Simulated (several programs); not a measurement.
**Many methods on one cell: HfNCl (R-3m)**

Measured values to be reproduced:
- volume: 17.09 Å³ an atom (from the lattice constants; a, hexagonal setting; “Superconductivity in Ybx(Me)yHfNCl (Me = NH3 and THF)”; 2012; arxiv:1207.2073)

A 6-atom cell of HfNCl (R-3m) from a materials database, relaxed with r2SCAN+rVV10 in the unnamed code, was computed with several methods. Space group R-3m (No. 166), trigonal; conventional cell a = 3.565 Å, c = 27.676 Å, 16.93 Å³ an atom. Around Hf lie 4 N at 2.11–2.16 Å and 3 Cl at 2.74 Å; around N lie 4 Hf at 2.11–2.16 Å; around Cl lie 3 Hf at 2.74 Å. Spin-unpolarised throughout.

```cif
data_structure
_symmetry_space_group_name_H-M 'R-3m:H'
_symmetry_Int_Tables_number 166
_cell_length_a 3.5652
_cell_length_b 3.5652
_cell_length_c 27.6764
_cell_angle_alpha 90.000
_cell_angle_beta 90.000
_cell_angle_gamma 120.000
_cell_volume 304.65
loop_
_atom_site_label
_atom_site_type_symbol
_atom_site_symmetry_multiplicity
_atom_site_Wyckoff_symbol
_atom_site_fract_x
_atom_site_fract_y
_atom_site_fract_z
_atom_site_occupancy
Hf1 Hf 6 c 0.00000 0.00000 0.88039 1
N1 N 6 c 0.00000 0.00000 0.80244 1
Cl1 Cl 6 c 0.66667 0.33333 0.94551 1
```

Gaps and times are for a single point on this cell; volume and bulk modulus come from each method's own relaxation or energy curve at fixed shape, which is too stiff where a cell has free coordinates or axes. Times are rough, from shared hosts (Arm Neoverse N1; Arm Neoverse V1), and each method has its own mesh and cell size. A double dagger marks a value from a curve with shape and coordinates held. Gaps from k meshes are read at a limited set of points (mesh, symmetry points, PBE's band edges), so each method's own least gap may be somewhat smaller. Minimal bases can be far off for gaps. Times of the plane-wave rungs are withheld (a dash), since they come from other jobs, hosts and meshes; the meshes of hybrids and Hartree-Fock don't converge their gaps to the digits shown. Curves at held shape can't give the bulk modulus of a layered or molecular crystal, so none is listed. d marks a direct gap, i an indirect one (no mark: not told apart), a dash a value that wasn't computed or didn't pass its checks.

```tsv
method	kind	gap (eV)	own volume (Å³/atom)	bulk modulus (GPa)	atoms computed	processor time
PBE-D3(BJ)	semilocal	–	17.00	–	6	–
r2SCAN+rVV10	semilocal	–	16.93	–	6	–
PBE-D4	semilocal	–	17.25	–	6	–
light PBE (260 eV, its own mesh)	light plane-wave	2.17 i	–	–	6	3.3 s
PBE	semilocal	2.19 i	–	–	6	–
LDA	semilocal	2.08 i	–	–	6	–
r2SCAN	semilocal	2.49 i	–	–	6	–
PBE/SZV (CP2K)	small basis	1.62 i	16.91‡	–	6	–
PBE/DZVP (CP2K)	small basis	2.22 i	16.99‡	–	6	–
PBE+SOC	semilocal	2.17 i	–	–	6	–
PBE0	hybrid	3.93 i	–	–	6	–
HSE06	hybrid	3.20 i	–	–	6	–
DDH-PBE0	hybrid	3.52 i	–	–	6	–
r2SCAN0	hybrid	4.15 i	–	–	6	–
```

Against HSE06 (3.20 eV) the nearest gap at the points sampled is that of DDH-PBE0 (+0.32 eV) and the farthest that of PBE/SZV (CP2K) (-1.58 eV). HSE06 is only a yardstick of convenience, and nearness to it can be luck.

Runs without a result: GLLB-SC (GPAW) (single point, out of time).

Comparison with experiment:
- Volume, measured 17.09 Å³ an atom: PBE-D3(BJ) -0.5 %, r2SCAN+rVV10 -0.9 %, PBE-D4 +0.9 %.
The calculations are for a static lattice; samples hold vibrations, temperature and, in optical gaps, excitons. A measured value is shown where most reports agree with it, and only for the quantities listed.

Only the rows marked +SOC include spin-orbit coupling.
